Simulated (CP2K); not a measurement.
**LuH2 under changes of volume**

One of the cells (10.624 Å³/atom); the others are scaled copies at fixed shape and fractional positions:

```xyz
3
Lattice="3.5589 0.0000 0.0000 1.7794 3.0821 0.0000 1.7794 1.0274 2.9058" Properties=species:S:1:pos:R:3 pbc="T T T"
Lu    0.0000    0.0000    0.0000
H     5.3383    3.0821    2.1794
H     1.7794    1.0274    0.7265
```

| Quantity | Value |
| --- | --- |
| Program | CP2K 2026.2 |
| Functional | PBE |
| Potentials or basis | GTH_POTENTIALS Lu GTH-PBE-q25; POTENTIAL_UZH H GTH-PBE-q1; DZVP-MOLOPT-SR-GTH, DZVP-MOLOPT-PBE-GTH basis |
| Density cutoff | 7483 eV |
| k mesh | 9 × 9 × 9 |
| Occupations | fermi-dirac, width 0.05 eV |
| Spin | no spin polarisation |

```tsv
volume (Å³/atom)	energy over the lowest point (meV/atom)	pressure (GPa)
9.987	8.70	5.4
10.199	3.06	3.2
10.412	0.25	1.1
10.624	0.00	-0.7
10.837	2.06	-2.4
11.049	6.21	-3.9
11.262	?	?
```

Problem. What does the run at 11.262 Å³/atom give?

Solution. Energy over the lowest point 12.24 meV/atom; pressure -5.2 GPa.

Worked out: A Birch-Murnaghan fit of order 3 (a polynomial in V^(-2/3)) to the other rows has its minimum at 10.54 Å³/atom with B0 = V·E''(V) = 90 GPa and B' = 4.0. It gives 12.27 meV/atom at 11.262 Å³/atom, against the run's 12.24, and -dE/dV = -5.2 GPa, against -5.2.

Energies are extrapolated to zero smearing.

Caveats: the basis of atomic orbitals isn't converged, which shifts pressures, moduli and gaps; the run breaks the cell's symmetry a little (some runs).

Time and hardware: 7 timed runs behind this (PBE single point; inputs of 3 atoms) took 78 s to 1.7 min of wall time each (median 83 s), on 4 threads of Arm Neoverse V2. Launch command: `OMP_NUM_THREADS=4 cp2k.psmp -i luh2_eos.inp -o luh2_eos.out`. The hosts were shared with other jobs, which can slow a run.
